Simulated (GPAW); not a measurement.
Runs of GPAW 26.7.0 on MnRh. Symmetry: Pm-3m, No. 221, cubic system. Conventional cell: a = 3.044 Å, b = 3.044 Å, c = 3.044 Å, α = 90.00°, β = 90.00°, γ = 90.00°. Rh (site symmetry m-3m) is surrounded by 8 Mn at 2.64 Å. Mn (site symmetry m-3m) has 8 Rh at 2.64 Å as nearest neighbours. 

```tsv
task	level	potentials or basis	spin	U	cell	band path	band points	spin axis theta (degrees)	spin axis phi (degrees)	soc after scf	pressure (GPa)	moment (μB)
band structure	LDA	the program's PAW data sets (release 1.2.1) made for this functional, pw	collinear, ferromagnetic start	-	as given	GXMGRX,MR	60	-	-	-	-15.5	4.05
band structure	PBEsol	PAW data sets generated in the run's folder for this functional, pw	collinear, ferromagnetic start, SOC	-	as given	GXMGRX,MR	60	54.7	45	second variation	-8.6	(a)
band structure	PBEsol+U	PAW data sets generated in the run's folder for this functional, pw	collinear, ferromagnetic start	Mn d U = 3 eV	as given	GXMGRX,MR	60	-	-	-	3.3	4.30
relaxation of cell and atoms	PBEsol+D4	PAW data sets generated in the run's folder for this functional, pw	collinear, ferromagnetic start	-	relaxed	-	-	-	-	-	0.0	4.01
band structure	PBEsol+U	PAW data sets generated in the run's folder for this functional, pw	collinear, ferromagnetic start	Mn d U = 2 eV	as given	GXMGRX,MR	60	-	-	-	(b)	4.16
```

Alike in all rows: k mesh 9 × 9 × 9; cutoff (eV) 600; smearing fermi-dirac 0.05 eV.

Problem. Fill in the values left out.

Solution. (a) 4.07; (b) -1.2.

Caveats: the U is typed as a test and isn't derived for this compound (some runs); spin-orbit coupling was added after a scalar SCF, so levels and gaps hold it while energy, forces, pressure and moments don't (some runs); each step starts from the last one's moments, so a moment once lost doesn't come back (some runs); the real-space grid changes only in steps as the cell moves (some runs); pairwise dispersion overbinds metals, which lowers pressure and volume (some runs).

Not every run made on this cell is shown here.

Wall times with 2 atoms in the input: LDA band structure, 86 s; PBEsol+U band structure (2 runs), 90 to 96 s each; PBEsol band structure, 99 s; PBEsol+D4 cell relaxation, 2.3 min. They ran on one thread of various Arm Neoverse and Intel Xeon processors. This isn't a like-for-like benchmark. The hosts were shared with other jobs, which can slow a run.
